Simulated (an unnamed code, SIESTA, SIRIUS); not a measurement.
## YSb: programs and potentials compared

```
CELL_PARAMETERS angstrom
0.00000 3.09500 3.09500
3.09500 0.00000 3.09500
3.09500 3.09500 0.00000
ATOMIC_POSITIONS crystal
Sb 0.00000 0.00000 0.00000
Y 0.50000 0.50000 0.50000
```

Alike in all runs: task equation of state; functional PBEsol; k mesh 8 × 8 × 8; occupations fermi-dirac, width 0.05 eV; no spin polarisation; no spin-orbit coupling.

```json
{"program and potentials": "SIRIUS, all-electron FP-LAPW, apw+lo standard", "plane-wave cutoff (eV)": "-", "notes": "-", "equilibrium volume (Å³/atom)": "28.62", "bulk modulus (GPa)": "66.6"}
{"program and potentials": "unnamed code, all-electron LAPW, scalar-relativistic", "plane-wave cutoff (eV)": "-", "notes": "-", "equilibrium volume (Å³/atom)": "28.63", "bulk modulus (GPa)": "65.7"}
{"program and potentials": "SIESTA, files PseudoDojo sr-pbesol-0.4.1-standard, DZP (energy shift 0.003 Ry; two zetas on semicore shells)", "plane-wave cutoff (eV)": "-", "notes": "atomic basis", "equilibrium volume (Å³/atom)": "28.66", "bulk modulus (GPa)": "66.8"}
```

The equilibrium volume spans 28.62 (SIRIUS, all-electron FP-LAPW, apw+lo standard) to 28.66 Å³/atom (SIESTA, files PseudoDojo sr-pbesol-0.4.1-standard, DZP (energy shift 0.003 Ry; two zetas on semicore shells)), with all-electron results at 28.62 to 28.63. The bulk modulus spans 65.7 (unnamed code, all-electron LAPW, scalar-relativistic) to 66.8 GPa (SIESTA, files PseudoDojo sr-pbesol-0.4.1-standard, DZP (energy shift 0.003 Ry; two zetas on semicore shells)), with all-electron results at 65.7 to 66.6. Rows in atomic bases carry the error of their basis and grid, which can be large.

Differences between rows come from potentials, basis sets and numerical settings, since the functional is the same but for its coding. Runs on potential files found faulty are left out.

Wall times with 2 atoms in the input: PBEsol equation of state in the unnamed code, 62 s on one thread of Arm Neoverse V1. The times give a sense of scale. The hosts were shared with other jobs. The unnamed code was a development build.
